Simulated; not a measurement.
**InGaP2: phonons with PBEsol**

InGaP2:

```xyz
4
Lattice="2.0274 1.1705 6.6343 -2.0274 1.1705 6.6343 0.0000 -2.3410 6.6343" Properties=species:S:1:pos:R:3 pbc="T T T"
In    0.0000    0.0000    9.9466
Ga    0.0000    0.0000   19.8987
P     0.0000    0.0000    7.3650
P     0.0000    0.0000   17.5231
```

The cell comes from a database or a generator and needn't be the stable form of this composition.

```
Program             : unnamed code
Task                : phonons
Functional          : PBEsol
Potentials or basis : built-in PAW
Cutoff              : 420 eV (not typed: the program's choice for these potentials)
k mesh              : 8 × 8 × 8
Occupations         : fixed
Spin                : no spin polarisation
```

The band gap on the k mesh is 0.48 eV, direct. The highest phonon frequency at Γ, LO-TO splitting left out is 334 cm⁻¹.

Levels at points of the mesh, in eV from the valence-band top:
| k point | band 15 | band 16 | band 17 | band 18 | band 19 | band 20 | band 21 | band 22 |
| --- | --- | --- | --- | --- | --- | --- | --- | --- |
| (0.00, 0.00, 0.00) | -1.17 | -0.18 | 0.00 | 0.00 | 0.48 | 1.51 | 3.75 | 3.75 |
| (0.00, 0.00, -0.50) | -3.03 | -2.89 | -2.13 | -1.61 | 1.91 | 2.75 | 4.26 | 4.47 |
| (0.00, -0.50, 0.00) | -3.03 | -2.89 | -2.13 | -1.61 | 1.91 | 2.75 | 4.26 | 4.47 |
| (0.00, -0.50, -0.50) | -2.51 | -2.49 | -1.09 | -1.01 | 1.15 | 1.60 | 1.92 | 4.57 |
| (-0.50, -0.50, 0.00) | -2.51 | -2.49 | -1.09 | -1.01 | 1.15 | 1.60 | 1.92 | 4.57 |
| (-0.50, -0.50, -0.50) | -0.95 | -0.95 | -0.38 | -0.38 | 1.07 | 2.23 | 4.22 | 4.22 |

Phonon frequencies in cm⁻¹ (negative: imaginary):
```csv
q point,frequencies
"(0.000, 0.000, 0.000)",0 0 0 66 66 187 297 297 307 311 311 334
```

Wall time 3.9 min on 2 threads of AMD EPYC 7R13 Processor (Zen 3), with other jobs on the host, peak memory 1.9 GiB.

Caveat: spin-orbit coupling is left out, which moves the levels of the heavy elements. A k mesh can miss the band edges.
